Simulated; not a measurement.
# Ti (Im-3m): notebook, part 2 of 2

**5. Projected density of states, PBE-PBEsol, spin-orbit coupling, no magnetisation**

The input, input.yaml:

```yaml
crystal:
  lattice:
    - [-1.641, 1.641, 1.641]
    - [1.641, -1.641, 1.641]
    - [1.641, 1.641, -1.641]
  atoms:
    - { symbol: Ti, position: [0.0, 0.0, 0.0] }
kpoints:
  mp_grid: { grid: [8, 8, 8] }
  band_path:
    path:
      - [0.0, 0.0, 0.0]
      - [0.5, -0.5, 0.5]
      - [0.0, 0.0, 0.5]
      - [0.0, 0.0, 0.0]
      - [0.25, 0.25, 0.25]
      - [0.5, -0.5, 0.5]
    npoints: 10
scf:
  occupations: { method: fermi_dirac, width: 0.05 }
hamiltonian:
  xc: { exchange: pbe, correlation: pbesol }
  pseudopotentials: { kind: all_electron, lapw: { basis_error: 0.001 } }
magnetization:
  noncollinear: true
  spin_orbit: true
output:
  forces: true
  stress: true
  eigenvalues: true
  fatbands: true
  dos: { projected: true, de: 0.1, e_range: [-10, 6] }
  populations: true
```

Potentials or basis: all-electron LAPW, relativistic spinors.

The run is started by

```sh
> dft run input.yaml --threads 1 --pin off --max-ram 2560MiB --backend cpu --events-out ev --progress --plain --runs-dir out
```

Output:

```text
Warning: RAYON_NUM_THREADS=1 ignored (pool sized by the plan → 1); use --threads N
Ti: projections on atomic orbitals take those of the free atom 1s2 2s2 2p6 3s2 3p6 3d2 4s2, of charge +0.00 (hamiltonian.pseudopotentials.projection_atoms)
LAPW: plane waves up to 7.772 Å⁻¹, error target 1.0e-3 eV per atom; Dirac's equation on spinors; Ti in spheres of 1.421 Å, 12 of its electrons in bands (how accurate: hamiltonian.pseudopotentials.lapw.basis_error, Limitations)
Engine: dft, x86_64-unknown-linux-gnu
Pseudopotentials: kind: all_electron
Pseudopotential: Ti, LAPW, valence charge 12, lapw/all_electron/dirac/gaussian/Ti, Dirac's equation, gaussian nucleus
Functional definition: unnamed
  exchange = pbe_x
  correlation = pbe_c(beta = 0.046)
non-collinear run that drives no moment, with spin-orbit: no starting moment large enough to seed its density (crystal.atoms[].spin), no starting occupations that ask for one, no magnetisation constraint and no magnetic field, so the semilocal B_xc is pinned to zero
Crystal: 1 atoms, lattice volume = 17.676 Å³
Basis set: ecut = 230.15682320317705 eV, 141 PW (Γ), exchange–correlation at level 2
Bands: 20, of which v1, the nominal top of the filled ones, is band 12 counted from 1 (11 counted from 0)
Symmetry: 48 space group operations + 48 with time reversal
Magnetic group: BNS 229.141 (UNI 1643), of the structure as read, at distance tolerance 2.6e-5 Å
k-points: 29 of 512
Non-local potential: Ti, projectors of the file, none
Initial density: superposition of atomic densities (chi_scale 0.1, normalization cell)
Initial wavefunctions: plane waves of lowest kinetic energy (no species holds an atomic orbital)
Functional: x = pbe(κ = 0.804, μ = 0.2195149727645171), c = pbesol(β = 0.046)
iter 1 solved again at ethr=4.75e-4 eV; its pass at ethr=1.00e-1 eV (dr2=5.70e-2 eV) is discarded
SCF iter   1: F=—  HF=-23237.295875 eV  |F-HF|=—  |Δ(HF+E_count)|=         —  Δρ=2.06e-2  dr2=5.76e-2  dr2_m=0.00e0 (ungated)  ethr=4.75e-4  |M|=0.00e0 ∫|m|=0.00e0 μB  β_m=0.30  ⟨swp⟩=3.0  Hψ=4024  notcnv=0
preconditioner: auto → none  [metal: Δε(μ)=0.039 eV  Ē_g=4.342 eV  σ=0.050 eV  W_gap=0.19  n_scr=0 (ndim 8)  ℏωp=17.7 eV  f_vac=0.000  D(μ)=2.59/eV (n_scr^D=42)]
SCF iter   2: F=—  HF=-23237.174622 eV  |F-HF|=—  |Δ(HF+E_count)|=   1.21e-1  Δρ=7.89e-3  dr2=8.40e-3  dr2_m=0.00e0 (ungated)  ethr=4.75e-4  |M|=0.00e0 ∫|m|=0.00e0 μB  β_m=0.35  ⟨swp⟩=2.1  Hψ=1800  notcnv=0  defer=2
SCF iter   3: F=—  HF=-23237.169343 eV  |F-HF|=—  |Δ(HF+E_count)|=   5.28e-3  Δρ=2.90e-3  dr2=1.12e-3  dr2_m=0.00e0 (ungated)  ethr=7.00e-5  |M|=0.00e0 ∫|m|=0.00e0 μB  β_m=0.62  ⟨swp⟩=2.0  Hψ=1614  notcnv=0  defer=2
iter 4 solved again at ethr=1.17e-9 eV; its pass at ethr=9.32e-6 eV (dr2=1.40e-7 eV) is discarded
SCF iter   4: F=—  HF=-23237.169603 eV  |F-HF|=—  |Δ(HF+E_count)|=   2.59e-4  Δρ=4.61e-5  dr2=1.48e-7  dr2_m=0.00e0 (ungated)  ethr=1.17e-9  |M|=0.00e0 ∫|m|=0.00e0 μB  β_m=0.73  ⟨swp⟩=3.8  Hψ=2940  notcnv=0
SCF iter   5: F=—  HF=-23237.169600 eV  |F-HF|=—  |Δ(HF+E_count)|=   2.92e-6  Δρ=3.02e-5  dr2=9.91e-8  dr2_m=0.00e0 (ungated)  ethr=1.17e-9  |M|=0.00e0 ∫|m|=0.00e0 μB  β_m=0.82  ⟨swp⟩=3.0  Hψ=1694  notcnv=0
SCF iter   6: F=-23237.169600 eV  HF=-23237.169600 eV  |F-HF|=3.41e-9  |Δ(HF+E_count)|=   2.60e-7  Δρ=3.45e-6  dr2=1.12e-9  dr2_m=0.00e0 (ungated)  ethr=8.26e-10  |M|=0.00e0 ∫|m|=0.00e0 μB  ⟨swp⟩=3.0  Hψ=1676  notcnv=0
SCF 1 converged in 6 iterations: F = -23237.169600 eV  dr2 = 1.12e-9
NSCF: frozen V_eff on 51 k-points
SCF converged after 6 iterations
Magnetization: |M| = 0.0000 μB,  M = (+0.0000, +0.0000, +0.0000) μB
Absolute magnetization: 0.0000 μB (∫|m|)
  site 0: m = (+0.0000, +0.0000, +0.0000) μB, |m| = 0.0000 μB  (R = 1.42 Å)
Free energy (F): -23237.169600 eV
Harris-Foulkes:  -23237.169600 eV  (|F-HF|=3.41e-9)
Internal energy: -23237.150322 eV  (E = F + TS)
E sigma→0 (E₀):  -23237.159961 eV
Entropy (-TS):   -0.019278 eV (-19.278 meV/atom)
Fermi energy:    13.230411 eV
--- Per-component energies (eV) ---
  E_band       = -155.527657
  E_kinetic    = 23458.892763
  E_xc         = -1151.749808
  E_electrostatic = -45544.293277  (all electrons and nuclei)
  E_smearing   = -0.019278  (= −TS)
  E_closure    = 0.000000  (closes the sum)
  E_atoms      = -23230.728280  (free atoms, spherical and without spin; not in F)
  Σ components = -23237.169600   (vs F -23237.169600, Δ=0.00e0)
  Basis errors (estimates in eV, not in F): energy 1.1e-4 per atom: plane waves 9.7e-5 (5.1e-5 summed), levels above the bands 4.0e-70, relativity 1.6e-8, radial functions 1.4e-5, core shells 4.1e-8; eigenvalues (radial functions only) 1.0e-6; not estimated: angular momenta, meshes, grids; target (lapw.basis_error) 1.0e-3; muffin-tin radii Ti 1.421 Å
--- Forces (eV/Å), atoms counted from 1 ---
  atom   1  Ti    -0.00000000     0.00000000    -0.00000000
  max |Σ_I F_I| component: 3.47e-29 eV/Å
--- Stress (GPa, compression-positive) ---
       -2.606835      -0.000000       0.000000
       -0.000000      -2.606835      -0.000000
        0.000000      -0.000000      -2.606835
  P = ⅓ Tr σ = -2.6068 GPa (-26.068 kbar)
--- Band table (eV; the first three rows and the last of 29) ---
  k-point 0: bands = ["-43.2569", "-43.2569", "-19.6191", "-19.6191", "-18.9495", "-18.9495", "-18.9495", "-18.9495", "7.3821", "7.3821", "14.1772", "14.1772", "14.1772", "14.1772", "14.2048", "14.2048", "15.9075", "15.9075", "15.9075", "15.9075"]
  k-point 1: bands = ["-43.2389", "-43.2389", "-19.6624", "-19.6624", "-19.0200", "-19.0200", "-18.9633", "-18.9633", "7.8969", "7.8969", "13.9619", "13.9619", "14.0958", "14.0958", "14.5600", "14.5600", "15.6915", "15.6915", "15.9249", "15.9249"]
  k-point 2: bands = ["-43.1953", "-43.1953", "-19.7858", "-19.7858", "-19.1697", "-19.1697", "-18.9927", "-18.9927", "9.2337", "9.2337", "13.4639", "13.4639", "13.6773", "13.6773", "15.5615", "15.5615", "15.6263", "15.6263", "16.0068", "16.0068"]
  k-point 28: bands = ["-43.0461", "-43.0461", "-20.0439", "-20.0439", "-19.3979", "-19.3979", "-19.3979", "-19.3979", "11.1833", "11.1833", "11.1833", "11.1833", "17.0361", "17.0361", "17.0361", "17.0361", "17.0734", "17.0734", "21.4021", "21.4021"]
--- Löwdin populations: 1 site ---
  site symbol       q [e]
     0     Ti     21.8883
  spilling = 0.005076 (of n_electrons = 22.000000)
```

dos.tsv:

```text
# E-E_F[eV]	g_bin_mean(E)[states/eV]	N(E)
# format = dft-dos/2
# fermi_ev = 13.230411
# fermi_mp_grid = 8 8 8
# fermi_mp_shift = 0 0 0
# levels_connected = by_index
# tetrahedron_fermi_ev = 13.249594
# g_bin_mean(E): the states in a bin one row spacing wide, centred on E, divided by that spacing. States that the method places at a single energy (under output.dos.method: tetrahedron, those of a tetrahedron whose four corners have one energy) are counted whole in the row whose bin holds that energy (on the edge of two bins, in the lower row). The sum of g_bin_mean over a run of rows, times the row spacing, is the number of states from half a spacing under the first of them to half a spacing over the last (a plain sum, not the trapezoid rule).
-10.000000	0.000000e0	8.000000e0
-9.900000	0.000000e0	8.000000e0
-9.800000	0.000000e0	8.000000e0
-9.700000	0.000000e0	8.000000e0
-9.600000	0.000000e0	8.000000e0
-9.500000	0.000000e0	8.000000e0
[... 153 lines left out ...]
5.900000	3.457188e-1	1.961659e1
6.000000	3.328507e-1	1.965050e1
```

Run time: 11 s. Hardware: 1 thread of Intel Xeon Platinum 8559C (Emerald Rapids), shared host; peak memory 0.35 GiB.

What came out:

- Free energy: -23237.1696 eV
- Pressure: -2.6 GPa
- Band gap along the path: none (metal or under the smearing width)

Levels at the corners of the path, in eV from the Fermi level:
| point | band 8 | band 9 | band 10 | band 11 | band 12 | band 13 | band 14 | band 15 | band 16 | band 17 |
| --- | --- | --- | --- | --- | --- | --- | --- | --- | --- | --- |
| Γ | -32.18 | -5.85 | -5.85 | 0.95 | 0.95 | 0.95 | 0.95 | 0.97 | 0.97 | 2.68 |
| H | -32.63 | -2.05 | -2.05 | -2.05 | -2.05 | 3.81 | 3.81 | 3.81 | 3.81 | 3.84 |
| N | -32.26 | -2.40 | -2.40 | -0.39 | -0.39 | 1.14 | 1.14 | 2.66 | 2.66 | 3.00 |
| Γ | -32.18 | -5.85 | -5.85 | 0.95 | 0.95 | 0.95 | 0.95 | 0.97 | 0.97 | 2.68 |
| P | -32.50 | -0.61 | -0.61 | -0.59 | -0.59 | -0.59 | -0.59 | 3.06 | 3.06 | 3.06 |
| H | -32.63 | -2.05 | -2.05 | -2.05 | -2.05 | 3.81 | 3.81 | 3.81 | 3.81 | 3.84 |

States per cell in windows of 1 eV (zero at the Fermi level; states under -8 eV left out):
```tsv
from (eV)	total	Ti1 3d j=2.5	Ti1 3d j=1.5	Ti1 4s j=0.5	Ti1 3p j=1.5	Ti1 3s j=0.5	Ti1 3p j=0.5
-8.0	0.00	0.00	0.00	0.00	0.00	0.00	0.00
-7.0	0.00	0.00	0.00	0.00	0.00	0.00	0.00
-6.0	0.04	0.00	0.00	0.04	0.00	0.00	0.00
-5.0	0.13	0.00	0.00	0.12	0.00	0.01	0.00
-4.0	0.24	0.03	0.02	0.18	0.00	0.00	0.00
-3.0	0.65	0.21	0.14	0.29	0.00	0.00	0.00
-2.0	1.13	0.57	0.38	0.16	0.00	0.00	0.00
-1.0	1.87	1.02	0.70	0.05	0.01	0.00	0.00
0.0	1.71	0.88	0.61	0.09	0.00	0.00	0.00
1.0	0.66	0.39	0.26	0.01	0.00	0.00	0.00
2.0	2.67	1.59	1.04	0.02	0.00	0.00	0.00
3.0	1.64	0.91	0.58	0.11	0.00	0.00	0.00
4.0	0.53	0.19	0.12	0.12	0.00	0.00	0.00
```

Caveat: the k mesh is thin for a metal, which can move the energy by tens of meV per atom.

**6. Density of states, revPBE-LDA, collinear spin, ferromagnetic start (volume scaled by 0.88)**

The input, input.yaml:

```yaml
crystal:
  lattice:
    - [-1.5725439971, 1.5725439971, 1.5725439971]
    - [1.5725439971, -1.5725439971, 1.5725439971]
    - [1.5725439971, 1.5725439971, -1.5725439971]
  atoms:
    - { symbol: Ti, position: [0.0, 0.0, 0.0], spin: 1.0 }
kpoints:
  mp_grid: { grid: [11, 11, 11] }
scf:
  occupations: { method: tetrahedron }
hamiltonian:
  xc: { exchange: revpbe, correlation: lda }
  pseudopotentials: { kind: all_electron, lapw: { basis_error: 0.0005 } }
magnetization:
  spin_polarized: true
output:
  forces: true
  stress: true
  eigenvalues: true
  dos: { projected: false, de: 0.1, e_range: [-20, 8] }
```

Potentials or basis: all-electron LAPW, scalar-relativistic.

The run is started by

```sh
> dft run input.yaml --threads 1 --pin off --max-ram 2560MiB --backend cpu --events-out ev --progress --plain --runs-dir out
```

Wall time 9.6 s (1 thread of Intel Xeon Platinum 8559C (Emerald Rapids), shared host); peak memory 0.34 GiB.

The run converged. Its results:

| Quantity | Value |
| --- | --- |
| Free energy | -23259.1879 eV |
| Pressure | 21.0 GPa |
| Band gap on the k mesh | none (metal or under the smearing width) |
| Net moment | 0.00 μB per cell |
| Absolute moment | 0.00 μB per cell |

Levels at points of the mesh, in eV from the Fermi level:
Spin up:
```tsv
k point	band 2	band 3	band 4	band 5	band 6	band 7	band 8	band 9	band 10	band 11
(0.00, 0.00, 0.00)	-32.18	-32.18	-32.18	-5.96	1.01	1.01	1.01	2.98	2.98	18.38
```
Spin down:
| k point | band 2 | band 3 | band 4 | band 5 | band 6 | band 7 | band 8 | band 9 | band 10 | band 11 |
| --- | --- | --- | --- | --- | --- | --- | --- | --- | --- | --- |
| (0.00, 0.00, 0.00) | -32.18 | -32.18 | -32.18 | -5.96 | 1.01 | 1.01 | 1.01 | 2.98 | 2.98 | 18.38 |

States per cell in windows of 1 eV (zero at the Fermi level; states under -8 eV left out):
```csv
from (eV),up,down
-8.0,0.00,0.00
-7.0,0.00,0.00
-6.0,0.02,0.02
-5.0,0.06,0.06
-4.0,0.11,0.11
-3.0,0.38,0.38
-2.0,0.55,0.55
-1.0,0.85,0.85
0.0,0.87,0.87
1.0,0.23,0.23
2.0,0.84,0.84
3.0,1.16,1.16
4.0,0.38,0.38
5.0,0.21,0.21
6.0,0.16,0.16
7.0,0.13,0.13
```

Caveat: the program warned that the printed levels may be off, so bands, gaps and densities of states are rough; with tetrahedron occupations forces and stress needn't match the slope of the energy; the starting moments weren't kept.

**7. The runs side by side**

```tsv
task	level	potentials or basis	spin	U	fixed moment (μB)	cell	k mesh	cutoff (eV)	smearing	start of the occupations	double counting	hubbard projectors	sphere radius (all atoms)	basis error allowed	other keys	gap on the mesh (eV)	pressure (GPa)	moment (μB)
band structure	PBEsol-PBE	all-electron LAPW, scalar-relativistic	collinear, random start	-	1.0	cell strained at random at fixed volume	11 × 11 × 11	238	tetrahedron	-	-	-	-	0.001 eV/atom	-	-	-4.5	-
projected density of states	PBE+D3(BJ)+ATM+U	all-electron LAPW, scalar-relativistic	collinear, random start	Ti d U = 6 eV	-	as given	11 × 11 × 11	227	tetrahedron	random	fll	ortho-atomic	-	0.001 eV/atom	-	-	34.8	2.63
density of states	RPBE-LYP	all-electron LAPW, scalar-relativistic	off	-	-	as given	11 × 11 × 11	414	fermi-dirac 0.025 eV	-	-	-	0.995 Å	0.002 eV/atom	hamiltonian.pseudopotentials.lapw.muffin_tin_radii = 0.995	none	2.8	-
projected density of states	PBE-PBEsol	all-electron LAPW, relativistic spinors	SOC, no magnetisation	-	-	as given	8 × 8 × 8	230	fermi-dirac 0.05 eV	-	-	-	-	0.001 eV/atom	-	-	-2.6	-
density of states	revPBE-LDA	all-electron LAPW, scalar-relativistic	collinear, ferromagnetic start	-	-	volume scaled by 0.88	11 × 11 × 11	268	tetrahedron	-	-	-	-	0.0005 eV/atom	-	none	21.0	0.00
```

Caveats: with tetrahedron occupations forces and stress needn't match the slope of the energy (some runs); the program warned that the printed levels may be off, so bands, gaps and densities of states are rough (some runs); the total moment is fixed, so each spin has its own Fermi level (some runs); the pressure on the cell as given is tens of GPa (some runs); the typed start of the occupations wasn't kept (some runs); U is the effective U less J, on atomic orbitals that reach past the spheres (some runs); pairwise dispersion overbinds metals, which lowers pressure and volume (some runs).

Compare energies only between runs with the same functional and basis.
